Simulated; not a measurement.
Structures of CaPd: which is lowest?

Plane-wave DFT with scalar-relativistic PAW potentials, cutoff 420 eV, Γ-centred meshes chosen by cell and gap, Gaussian smearing with energies taken to zero width. Every cell was relaxed (cell and atoms) in a run of its own, within the symmetry of its start. Functional: PBEsol.

Relaxed structures (starts from databases or built by putting these elements on another compound's sites):
A. Pm-3m, 2 atoms in the computed cell, a = 3.468 Å; sites (symmetry × multiplicity) Ca m-3m × 1, Pd m-3m × 1; start: built
B. R-3m, 2 atoms in the computed cell, a = 4.021 Å, c = 10.203 Å; sites (symmetry × multiplicity) Ca -3m × 3, Pd -3m × 3; start: built

Question: Rank them by energy. Could pressure change the order?

Answer:
| structure | group | E − E(lowest) (meV/atom) | V (Å³/atom) | gap on mesh (eV) |
| --- | --- | --- | --- | --- |
| A | Pm-3m | 0.0 | 20.86 | 0.00 |
| B | R-3m | 262 | 23.81 | 0.00 |

A is lowest, 262 meV/atom under B. The lowest is also the densest of these, so pressure wouldn't bring one of the others in at first order. Other structures may lie lower than all of these, and vibrations aren't counted.

Cost: of two timed runs behind this (PBEsol cell relaxation; inputs of 2 atoms), the shorter needed 14 s of wall time and the longer 99 s, on one thread of Arm Neoverse V1 (where recorded). Some hosts were shared, and the program was a development build.
